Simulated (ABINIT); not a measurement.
Runs of ABINIT 10.8.3 (patched build) on ScAs. The structure is cubic, space group Fm-3m (No. 225). The conventional cell has a = 5.464 Å, b = 5.464 Å, c = 5.464 Å, α = 90.00°, β = 90.00°, γ = 90.00°. As (site symmetry m-3m) has 6 Sc at 2.73 Å as nearest neighbours. Sc (site symmetry m-3m) has 6 As at 2.73 Å as nearest neighbours. 

| task | level | potentials or basis | spin | cutoff (eV) | fine-grid cutoff | gap on the mesh (eV) | pressure (GPa) | V0 of scaled cells (Å³/atom) | B0 (GPa) |
| --- | --- | --- | --- | --- | --- | --- | --- | --- | --- |
| equation of state | BP86+D2 | JTH PAW PBE v2.0 | off | 408 | 816.342 eV | - | - | 19.67 | 95 |
| equation of state | PBE+D3 | JTH PAW PBE v2.0 | off | 408 | 816.342 eV | - | - | 20.14 | 87 |
| band structure | LDA | PseudoDojo NC SR LDA v0.4.1 standard | off | 1088 | - | none | -5.5 | - | - |
| equation of state | WC | JTH PAW PBE v2.0 | off | 408 | 816.342 eV | - | - | 19.89 | 93 |
| equation of state | SOGGA | JTH PAW PBE v2.0 | off | 408 | 816.342 eV | - | - | (b) | 95 |
| band structure | PW91 | JTH PAW PBE v2.0 | off | 408 | 816.342 eV | none | 0.7 | - | - |
| equation of state | PBE+D3(BJ) | JTH PAW PBE v2.0 | off | 408 | 816.342 eV | - | - | (c) | 93 |
| equation of state | revPBE | JTH PAW PBE v2.0 | off | 408 | 816.342 eV | - | - | 21.04 | 82 |
| equation of state | revPBE+D3(BJ) | JTH PAW PBE v2.0 | off | 408 | 816.342 eV | - | - | 19.44 | (a) |
| band structure | RPBE | JTH PAW PBE v2.0 | off | 408 | 816.342 eV | none | 3.3 | - | - |
| band structure | SOGGA | JTH PAW PBE v2.0 | SOC, no magnetisation | 408 | 816.342 eV | none | -3.3 | - | - |

Alike in all rows: cell as given; k mesh 8 × 8 × 8; smearing fermi-dirac 0.05 eV.

Q: Fill in the values left out.

A: (a) 96; (b) 19.65; (c) 19.79.

Caveats: the PAW data sets were made with another functional, which shifts forces and pressure a little (some runs); pressures at fixed basis lie under the slope of the energies (some runs).

A k mesh can miss the band edges, and rows without SOC leave out spin-orbit coupling on As.

A gap of «none» marks a metal or a gap under the smearing width.

Time and hardware: 11 timed runs behind this (inputs of 2 atoms) needed 72 s to 6.9 min of wall time each (median 2.3 min), on one thread of Arm Neoverse N1 or Arm Neoverse V1. Of these: PW91 band structure, 72 s; revPBE equation of state, 92 s; SOGGA equation of state, 2.1 min; PBE+D3 equation of state, 2.3 min; revPBE+D3(BJ) equation of state, 2.4 min; SOGGA band structure with spin-orbit coupling, 6.9 min. Launch command: `abinit run.abi > log 2>&1`. This isn't a like-for-like benchmark. The hosts were shared with other jobs.
